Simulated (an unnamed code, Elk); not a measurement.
# Band structure of LiBr

```
Li Br
1.0
     0.00000    2.74450    2.74450
     2.74450    0.00000    2.74450
     2.74450    2.74450    0.00000
Li Br
1 1
Direct
  0.00000 0.00000 0.00000
  0.50000 0.50000 0.50000
```

Atoms are numbered in the order listed.

The cell is COD entry 1011363, as deposited and not checked against the literature; nothing was relaxed. It is an old determination, and later ones may differ.

Method: DFT, PBE, all-electron APW+lo, Dirac cores, scalar-relativistic bands in Elk 11.2.3 with local patches.

Sampling and basis: a Γ-centred 9×9×9 k mesh, Fermi–Dirac smearing of 0.0272 eV, R·Kmax = 8 on the mean sphere radius, lmax = 10, no spin polarisation; the unnamed code's LAPW agrees with Elk's plain run of this crystal within 0.15 eV in the gap (where the two part, Elk's levels and gaps are left out).

Points in fractions of the reciprocal vectors of this cell: Γ (0, 0, 0), X (0.5, 0, 0.5), U (0.625, 0.25, 0.625), K (0.375, 0.375, 0.75), L (0.5, 0.5, 0.5), W (0.5, 0.25, 0.75). The path runs Γ–X–U–K–Γ–L–W–X. Energies are in eV from the top of the valence band; (×n) counts levels within 4 meV of each other, which need not be degenerate by symmetry.

(1) Metal or insulator at this level of theory?

(2) Tabulate bands 7 to 13, counted from the lowest band of the run, along the path.

(3) What is the character of the state at the top of the valence band on the path?

(4) What is the character of the state at the bottom of the conduction band on the path?

Answers

(1) An insulator or semiconductor: gap 4.98 eV.

(2) 
| k (1/Å) | point | band 7 | band 8 | band 9 | band 10 | band 11 | band 12 | band 13 |
| --- | --- | --- | --- | --- | --- | --- | --- | --- |
| 0.00 | Γ | -13.46 | -0.01 | -0.01 | -0.01 | 4.98 | 10.53 | 10.53 |
| 0.11 |  | -13.45 | -0.09 | -0.04 | -0.04 | 5.11 | 10.34 | 10.53 |
| 0.22 |  | -13.41 | -0.34 | -0.12 | -0.12 | 5.46 | 9.89 | 10.43 |
| 0.33 |  | -13.35 | -0.68 | -0.25 | -0.25 | 6.00 | 9.36 | 9.51 |
| 0.44 |  | -13.27 | -1.08 | -0.41 | -0.41 | 6.63 | 8.77 | 8.84 |
| 0.55 |  | -13.18 | -1.50 | -0.58 | -0.58 | 7.15 | 8.36 | 8.37 |
| 0.65 |  | -13.08 | -1.91 | -0.75 | -0.75 | 7.11 | 7.96 | 8.75 |
| 0.76 |  | -12.98 | -2.27 | -0.90 | -0.90 | 6.81 | 7.63 | 9.56 |
| 0.87 |  | -12.89 | -2.57 | -1.02 | -1.02 | 6.54 | 7.38 | 10.41 |
| 0.98 |  | -12.83 | -2.78 | -1.10 | -1.10 | 6.36 | 7.22 | 11.16 |
| 1.09 |  | -12.80 | -2.89 | -1.15 | -1.15 | 6.27 | 7.13 | 11.63 |
| 1.14 | X | -12.79 | -2.90 | -1.15 | -1.15 | 6.26 | 7.12 | 11.69 |
| 1.20 |  | -12.79 | -2.90 | -1.17 | -1.15 | 6.28 | 7.15 | 11.67 |
| 1.30 |  | -12.79 | -2.85 | -1.29 | -1.11 | 6.38 | 7.36 | 11.51 |
| 1.40 |  | -12.80 | -2.75 | -1.50 | -1.04 | 6.50 | 7.81 | 11.21 |
| 1.50 |  | -12.80 | -2.60 | -1.74 | -0.93 | 6.61 | 8.43 | 10.65 |
| 1.55 | U | -12.81 | -2.51 | -1.86 | -0.87 | 6.66 | 8.76 | 10.33 |
| 1.60 |  | -12.81 | -2.47 | -1.89 | -0.86 | 6.71 | 8.85 | 10.17 |
| 1.71 |  | -12.82 | -2.40 | -1.94 | -0.89 | 6.99 | 8.95 | 9.68 |
| 1.82 |  | -12.82 | -2.35 | -1.94 | -0.94 | 7.49 | 8.49 | 9.64 |
| 1.93 |  | -12.82 | -2.33 | -1.94 | -0.95 | 7.80 | 8.14 | 9.75 |
| 2.03 |  | -12.82 | -2.37 | -1.94 | -0.91 | 7.21 | 8.79 | 9.59 |
| 2.14 |  | -12.82 | -2.44 | -1.92 | -0.87 | 6.82 | 8.93 | 9.92 |
| 2.25 | K | -12.81 | -2.51 | -1.86 | -0.87 | 6.66 | 8.76 | 10.33 |
| 2.36 |  | -12.84 | -2.28 | -2.08 | -0.72 | 6.77 | 9.31 | 9.72 |
| 2.47 |  | -12.88 | -2.22 | -2.00 | -0.55 | 6.87 | 9.24 | 9.49 |
| 2.58 |  | -12.94 | -2.25 | -1.70 | -0.39 | 6.94 | 8.91 | 9.40 |
| 2.69 |  | -13.01 | -2.16 | -1.38 | -0.25 | 6.96 | 8.76 | 9.14 |
| 2.80 |  | -13.10 | -1.96 | -1.06 | -0.14 | 6.86 | 8.79 | 9.00 |
| 2.91 |  | -13.19 | -1.66 | -0.77 | -0.06 | 6.62 | 9.00 | 9.01 |
| 3.02 |  | -13.27 | -1.28 | -0.50 | -0.02 | 6.28 | 9.15 | 9.42 |
| 3.13 |  | -13.35 | -0.85 | -0.29 | 0.00 | 5.86 | 9.44 | 10.01 |
| 3.24 |  | -13.41 | -0.44 | -0.13 | 0.00 | 5.44 | 9.86 | 10.39 |
| 3.35 |  | -13.45 | -0.13 | -0.04 | 0.00 | 5.11 | 10.31 | 10.52 |
| 3.46 | Γ | -13.46 | -0.01 | -0.01 | -0.01 | 4.98 | 10.53 | 10.53 |
| 3.57 |  | -13.45 | -0.12 | -0.01 | -0.01 | 5.09 | 10.32 | 10.55 |
| 3.67 |  | -13.42 | -0.44 | -0.04 | -0.04 | 5.38 | 9.92 | 10.47 |
| 3.78 |  | -13.36 | -0.87 | -0.07 | -0.07 | 5.71 | 9.63 | 10.08 |
| 3.88 |  | -13.29 | -1.34 | -0.11 | -0.11 | 5.94 | 9.57 | 9.57 |
| 3.99 |  | -13.22 | -1.80 | -0.16 | -0.16 | 6.00 | 9.11 | 9.11 |
| 4.09 |  | -13.14 | -2.21 | -0.20 | -0.20 | 5.93 | 8.73 | 8.73 |
| 4.19 |  | -13.07 | -2.54 | -0.23 | -0.23 | 5.81 | 8.43 | 8.43 |
| 4.30 |  | -13.02 | -2.77 | -0.25 | -0.25 | 5.71 | 8.23 | 8.23 |
| 4.40 |  | -12.99 | -2.89 | -0.27 | -0.27 | 5.65 | 8.13 | 8.13 |
| 4.46 | L | -12.99 | -2.90 | -0.27 | -0.27 | 5.64 | 8.12 | 8.12 |
| 4.51 |  | -12.98 | -2.90 | -0.30 | -0.28 | 5.68 | 8.11 | 8.14 |
| 4.62 |  | -12.97 | -2.85 | -0.51 | -0.33 | 5.97 | 8.06 | 8.31 |
| 4.73 |  | -12.94 | -2.77 | -0.87 | -0.43 | 6.43 | 7.97 | 8.64 |
| 4.83 |  | -12.90 | -2.65 | -1.26 | -0.58 | 6.95 | 7.91 | 9.12 |
| 4.94 |  | -12.86 | -2.51 | -1.62 | -0.75 | 7.46 | 7.90 | 9.58 |
| 5.05 |  | -12.83 | -2.35 | -1.91 | -0.93 | 7.94 | 7.94 | 9.78 |
| 5.16 |  | -12.80 | -2.22 | -2.10 | -1.09 | 8.00 | 8.37 | 9.61 |
| 5.27 | W | -12.80 | -2.16 | -2.16 | -1.15 | 8.04 | 8.60 | 9.48 |
| 5.37 |  | -12.80 | -2.39 | -1.91 | -1.15 | 7.61 | 8.84 | 9.14 |
| 5.47 |  | -12.79 | -2.58 | -1.66 | -1.15 | 7.09 | 8.24 | 9.97 |
| 5.58 |  | -12.79 | -2.74 | -1.43 | -1.15 | 6.69 | 7.73 | 10.87 |
| 5.68 |  | -12.79 | -2.84 | -1.26 | -1.15 | 6.42 | 7.35 | 11.49 |
| 5.79 |  | -12.79 | -2.90 | -1.16 | -1.15 | 6.28 | 7.15 | 11.67 |
| 5.84 | X | -12.79 | -2.90 | -1.15 | -1.15 | 6.26 | 7.12 | 11.69 |

(3) Br p 76 % inside the spheres, with 23 % between them (or in higher l).

(4) Br s 19 %, Li s 9 % inside the spheres, with 72 % between them (or in higher l).

Wall times with 2 atoms in the input: unnamed code, 6.5 s on one thread (processor not recorded). The unnamed code was a development build.
